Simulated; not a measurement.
**CaAlSiHO₅ — ⁴³Ca NMR of the central transition**

Cell: an entry of the Crystallography Open Database (COD), its atoms then relaxed with PBE in this cell.

Space group P2_12_12_1 (No. 19); a = 5.6830, b = 7.0550, c = 8.5420 Å.

| site | Wyckoff | site symmetry | x | y | z |
| --- | --- | --- | --- | --- | --- |
| Ca | 4a | 1 | 0.0292 | 0.3629 | 0.6647 |
| Al | 4a | 1 | 0.7436 | 0.2609 | 0.9954 |
| Si | 4a | 1 | 0.5122 | 0.6202 | 0.8105 |
| H | 4a | 1 | 0.0197 | 0.5255 | 0.9933 |
| O17 | 4a | 1 | 0.4895 | 0.4287 | 0.9295 |
| O21 | 4a | 1 | 0.5739 | 0.7891 | 0.9334 |
| O25 | 4a | 1 | 0.2657 | 0.6482 | 0.7111 |
| O29 | 4a | 1 | 0.7433 | 0.6122 | 0.6933 |
| O33 | 4a | 1 | 0.0047 | 0.3976 | 0.9349 |

One atom of each set is listed.

Method: Kohn–Sham DFT, PBE, plane waves and PAW, scalar-relativistic, 420 eV cutoff, Γ-centred 4×3×3 k-points, Fermi–Dirac smearing 0.02 eV.

⁴³Ca has I = 7/2 and Q = -40.80 mb (Pyykkö 2018); at 21.1 T its Larmor frequency is ν₀ = 60.5 MHz. Only the quadrupole interaction is simulated: positions count from each site's isotropic chemical shift, and J coupling is left out, as are shift anisotropy and dipolar coupling, which fast spinning averages.

Simulated pattern of one Ca site (fast magic-angle spinning, Gaussian broadening 0.01 kHz):

(offset (kHz), height): (-0.7806, 0), (-0.7615, 0), (-0.7424, 5), (-0.7233, 6), (-0.7042, 6), (-0.6851, 6), (-0.6660, 6), (-0.6469, 6), (-0.6278, 7), (-0.6087, 7), (-0.5896, 7), (-0.5706, 7), (-0.5515, 7), (-0.5324, 8), (-0.5133, 8), (-0.4942, 27), (-0.4751, 52), (-0.4560, 71), (-0.4369, 85), (-0.4178, 60), (-0.3987, 52), (-0.3796, 48), (-0.3605, 46), (-0.3414, 44), (-0.3223, 44), (-0.3033, 43), (-0.2842, 44), (-0.2651, 44), (-0.2460, 46), (-0.2269, 48), (-0.2078, 51), (-0.1887, 56), (-0.1696, 64), (-0.1505, 84), (-0.1314, 100), (-0.1123, 72), (-0.0932, 61), (-0.0741, 15), (-0.0550, 0), (-0.0360, 0)

(1) Which |C_Q| and η does the pattern imply?

Results:

(1) The pattern spans 0.667 kHz before broadening and its centre of gravity is at -0.299 kHz, which fixes P_Q; the places of the horns and steps fix η. That gives P_Q = 2.67 MHz, |C_Q| = 2.66 MHz and η = 0.14. The sign of C_Q can't be read from the pattern.

The entry's hydrogen positions were far off; the other atoms hardly move on relaxation.

The relaxation (8 steps) took 5.3 min of wall time (5.3 min of CPU time) and 0.9 GiB at its peak, on 1 thread of Arm Neoverse V2 (aarch64; 8 cores open to the job, memory cap 3.0 GiB, no GPU), a shared host with a load of 0.6 a core.
